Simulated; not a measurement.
## Does relaxation matter for the field gradients of AlHO2?

Start: an entry of the Crystallography Open Database (COD), taken as it stands.

Space group Pnma (No. 62); a = 9.3900, b = 2.8330, c = 4.3740 Å.

| site | Wyckoff | site symmetry | x | y | z |
| --- | --- | --- | --- | --- | --- |
| Al | 4c | .m. | 0.8558 | 0.2500 | 0.0452 |
| H | 4c | .m. | 0.1000 | 0.2500 | 0.4000 |
| O9 | 4c | .m. | 0.1994 | 0.2500 | 0.7104 |
| O13 | 4c | .m. | 0.0536 | 0.2500 | 0.1990 |

One atom of each set is listed.

Computed with an electronic-structure code: DFT, PBE, plane waves and PAW (field gradients read without the response of the frozen cores, which leaves them typically 4 to 6 % off), scalar-relativistic, 420 eV cutoff, Γ-centred 3×8×6 k-points, Fermi–Dirac smearing 0.02 eV.

The largest force at the start is 1.2 eV/Å. Relaxing the ions at fixed cell moves them by 0.092 Å at most (atom 8, H) and 0.056 Å rms. End positions:

Al (0.8575, 0.2500, 0.0500)
H (0.0934, 0.2500, 0.4157)
O9 (0.1962, 0.2500, 0.7000)
O13 (0.0552, 0.2500, 0.1979)

| site | moved (Å) | first shell before | first shell after | V_zz before (10²¹ V/m²) | η before |
| --- | --- | --- | --- | --- | --- |
| Al | 0.026 | 6 O at 1.85–1.98 Å | 6 O at 1.86–1.97 Å | 0.80 | 0.91 |
| H | 0.092 | 1 O at 0.98 Å | 1 O at 1.02 Å | 3.21 | 0.03 |
| O9 | 0.054 | 3 Al at 1.85 Å; also 1 H at 1.65 Å | 3 Al at 1.86–1.87 Å; also 1 H at 1.57 Å | -3.29 | 0.43 |
| O13 | 0.016 | 1 H at 0.98 Å, 3 Al at 1.97–1.98 Å | 1 H at 1.02 Å, 3 Al at 1.96–1.97 Å | 8.34 | 0.09 |

Question: What are V_zz and η after the relaxation?

Answer: 

```json
{"site": "Al", "V_zz after": "-0.69", "η after": "0.89", "change of V_zz": "–"}
{"site": "H", "V_zz after": "2.27", "η after": "0.02", "change of V_zz": "-0.94"}
{"site": "O9", "V_zz after": "-2.79", "η after": "0.58", "change of V_zz": "+0.50"}
{"site": "O13", "V_zz after": "7.86", "η after": "0.13", "change of V_zz": "-0.48"}
```

The largest change of V_zz along a kept axis is on H, from 3.21 to 2.27. The whole tensor moves most on O13, by 1.85 along its most changed direction. In per cent, |V_zz| changes by -29 on H, -15 to -6 on O (all sites that start above 0.5, bar those whose gradient vanishes or changes sign or whose main axis turns by over 40°). Where |V_zz| stays above 0.1 and the axes keep their order, η moves most on O9, from 0.43 to 0.58. On Al the largest principal value lies along another axis in the second run, so the two V_zz can't be compared directly. The bond to hydrogen gets longer (H–O from 0.98 to 1.02 Å), and the gradient at hydrogen falls steeply with it.

Before: At this cell the PBE pressure is 10 GPa, so with PBE the cell would grow if it were relaxed. The entry's cell may itself be off.
After: At this cell the PBE pressure is 7 GPa, so with PBE the cell would grow if it were relaxed.

Of two timed runs behind this (inputs of 16 atoms), the shorter needed 17 s of wall time and the longer 72 s, on one thread of Intel Xeon Platinum 8259CL (Skylake/Cascade Lake). Launch command: `dft run input.yaml --threads 1 --pin off --max-ram 3072MiB --backend cpu --events-out ev --progress --plain --runs-dir out`. The hosts were shared, so the times are rough. The program was a development build.
